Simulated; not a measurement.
# CuI (Marshite) (F-43m): equation of state

How stiff is CuI (Marshite) in PBE, and what volume does it want? The cell is scaled to several volumes.

All numbers are computed with an electronic-structure code; they aren't measurements. Logs are shortened: lines on timing, memory, paths and dates and some standing lists are left out, and cuts for length are marked.

## Step 1: Starting point

Symmetry: F-43m, No. 216, cubic system. Conventional cell: a = 6.063 Å, b = 6.063 Å, c = 6.063 Å, α = 90.00°, β = 90.00°, γ = 90.00°. Around I (site symmetry -43m) lie 4 Cu at 2.63 Å. Around Cu (site symmetry -43m) lie 4 I at 2.63 Å.

## Step 2: Equation of state, PBE

Potentials or basis: all-electron LAPW, scalar-relativistic.

No new run: the results of the series are fitted here.

Results:

- Equilibrium volume: 28.09 Å³/atom
- Bulk modulus: 39 GPa
- Pressure derivative of the bulk modulus: 5.2

Energy against volume, from the lowest point:
| volume (Å³/atom) | energy (meV/atom) |
| --- | --- |
| 26.188 | 17.82 |
| 26.745 | 8.40 |
| 27.302 | 2.60 |
| 27.859 | 0.00 |
| 28.417 | 0.23 |
| 28.974 | 2.97 |
| 29.531 | 7.91 |

Caveat: the run has no spin polarisation.

The PBE equation of state behind this (2 atoms in its input) took 2.7 min of wall time on one thread of Arm Neoverse V1. The host was shared, and the program was a development build.
